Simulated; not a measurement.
Clean, relaxed (110) surface of Si, space group Fd-3m (No. 227) (top face towards +c; atoms held fixed, by place in the list: 1, 2, 3, 4, 5, 6, 7, 8):

```yaml
crystal:
  lattice:
    - [7.66719, 0.00000, 0.00000]
    - [0.00000, 5.42152, 0.00000]
    - [0.00000, 0.00000, 22.75039]
  atoms:
    - { symbol: Si, position: [0.25000, 0.00000, 0.37362] }
    - { symbol: Si, position: [0.75000, 0.00000, 0.37362] }
    - { symbol: Si, position: [0.50000, 0.25000, 0.37362] }
    - { symbol: Si, position: [0.00000, 0.25000, 0.37362] }
    - { symbol: Si, position: [0.50000, 0.50000, 0.45787] }
    - { symbol: Si, position: [0.00000, 0.50000, 0.45787] }
    - { symbol: Si, position: [0.75000, 0.75000, 0.45787] }
    - { symbol: Si, position: [0.25000, 0.75000, 0.45787] }
    - { symbol: Si, position: [0.75000, 0.00396, 0.54250] }
    - { symbol: Si, position: [0.25000, 0.00396, 0.54250] }
    - { symbol: Si, position: [0.00000, 0.24604, 0.54250] }
    - { symbol: Si, position: [0.50000, 0.24604, 0.54250] }
    - { symbol: Si, position: [0.00000, 0.50890, 0.62203] }
    - { symbol: Si, position: [0.50000, 0.50890, 0.62203] }
    - { symbol: Si, position: [0.25000, 0.74110, 0.62203] }
    - { symbol: Si, position: [0.75000, 0.74110, 0.62203] }
```

Level of theory: DFT PBE+D3(BJ), scalar-relativistic, plane waves, PAW. Settings: cutoff 420 eV, Γ-centred mesh 4×6×1 on the computed 16-atom cell, Gaussian smearing of 0.05 eV; no spin polarisation. A dipole correction removes the field between periodic images along c.

SiF$_{2}$ is put at the hollow (Si-Si-Si) at (0.00, 0.00) site, one adsorbate per 41.6 Å², and relaxed. E_ads counts from the clean slab and the free adsorbate (spin-polarised where it has unpaired electrons); negative means bound. Heights count from the highest slab atom after relaxation. Bonded neighbours lie within 1.25 times the sum of covalent radii (1.35 for H) and, on that scale, within 12 % of the closest. With the adsorbate the cell is lengthened along c to keep the vacuum.

Question: How strongly does it bind, and where does its anchoring atom end?

Answer: -2.95 eV; at (0.09, 0.11), 2 bonded neighbours (Si), largest slab move 0.5 Å.

Question: How high does its anchoring atom sit over the highest slab atom, and what is the shortest contact with the surface?

Answer: 0.89 Å; Si–Si 2.46 Å.

Question: The clean face has a work function of 4.73 eV. How does the adsorbate change it?

Answer: By +0.64 eV.

Question: Does the adsorbate stay in one piece?

Answer: Yes.

Each end is the local minimum or symmetric point that its start leads to. The slab is only 5.8 Å thick, so the energies aren't converged with thickness.

Spin polarisation was left out, and a magnetic state may lie lower. An atom lies near a switch of its D3 coefficient C6 between reference coordination numbers, so the dispersion energy changes steeply there and can make or shift the minimum.

Wall-clock times, where recorded: PBE+D3(BJ) cell relaxation (2 atoms), 4.2 s on 2 threads; PBE+D3(BJ) relaxation (4 runs, 3 to 19 atoms), 53 s to 8 min each on 1 to 4 threads. They ran on AMD EPYC 7R43 (Zen 3) or Arm Neoverse N1 (where recorded). Launch command of the longest: `dft run input.yaml --threads 4 --pin off --max-ram 10240MiB --backend cpu --events-out ev --progress --plain --runs-dir out`. Each time covers all that its run computed. Some hosts were shared, so the times are rough. The program was a development build.
